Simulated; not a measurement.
## A point defect in LiH

Theory: DFT PBE, scalar-relativistic, plane waves, PAW. Run with 420 eV cutoff, 2×2×2 k-mesh, shifted by half a step, Gaussian smearing of 0.01 eV, collinear spin in charge +1, -1 alone.

Host crystal, relaxed:

```
CELL_PARAMETERS angstrom
0.00000 2.00355 2.00355
2.00355 0.00000 2.00355
2.00355 2.00355 0.00000
ATOMIC_POSITIONS crystal
Li 0.00000 0.00000 0.00000
H 0.50000 0.50000 0.50000
```

Supercell of 32 atoms, rows in host cell vectors: -3 1 1; 1 -3 1; 1 1 1. Atoms relax at the host's cell, keeping the symmetry that the supercell leaves at the site. The cell is small, so energies carry finite-size errors of tenths of an eV. The host's Kohn–Sham gap is 2.98 eV. Atoms are taken from and returned to the elements' standard states. Charged cells are corrected for image charges with the computed static dielectric tensor (mean 14.9) and aligned with the host's potential at far atoms (alignment terms reach 0.81 eV; the program doubts the alignment in some charges, where it is up to 0.81 eV). No band-filling term is added, and the Fermi level counts from the host's valence band top.

Starting moments were lost in some runs.

The defect is a foreign atom on a Li site at (0.000, 0.000, 0.000) of the host cell.

| charge | E_f at the valence band top (eV) | over the neutral state (eV) | moment (μB) | largest move (Å) | atoms near the site |
| --- | --- | --- | --- | --- | --- |
| +1 | 2.76 | 0.01 | 0.50 | 0.27 | 6 H at 2.27 Å |
| 0 | 2.75 | 0.00 | 0.00 | 0.26 | 6 H at 2.27 Å |
| -1 | 6.44 | 3.69 | 1.00 | 0.26 | 6 H at 2.27 Å |

Among the charges computed the stable one is 0 at the valence band top and stays so across the gap. In charge +1, -1 the extra carrier would gain by moving to a band edge of the host, so it isn't bound in the gap. In charge +1, -1 the cell has partly filled bands: a level of the defect may be part filled, the carrier may sit in the host's bands, or levels may cross between the k points, so transitions that involve it are doubtful. Without the alignment that the program doubts, the level (+1/0) would lie at 0.60 eV, inside the gap, so these runs don't decide whether the defect changes charge there. Fractional moments come from partly filled bands of the small cell.

(1) Which element is it? Judge by the nearest distance in charge 0 and covalent radii.
A. Te
B. K
C. Br
D. Rb
E. Ru

Answers

(1) B. The nearest neighbour is H at 2.27 Å, and the summed covalent radii with H are 1.51 Å for Br, 2.34 Å for K, 2.51 Å for Rb, 1.77 Å for Ru, 1.69 Å for Te, so K fits best. Bonds can miss such sums by a tenth of an ångström or more.

Run times: 7 of the runs behind this needed 1.2 to 6 s of wall time each (median 4.4 s), on 1 to 4 threads of Intel Xeon Platinum 8488C (Sapphire Rapids), where recorded. Of these: PBE single point, 1.2 s on 4 threads; PBE relaxation (3 runs), 5.1 to 6 s each on 4 threads. Launch command of the longest: `dft run input.yaml --threads 4 --pin off --max-ram 6144MiB --backend cpu --events-out ev --progress --plain --runs-dir out`. The times give a sense of scale, and aren't a controlled comparison. Some machines were shared, so the times are rough. The program was a development build.
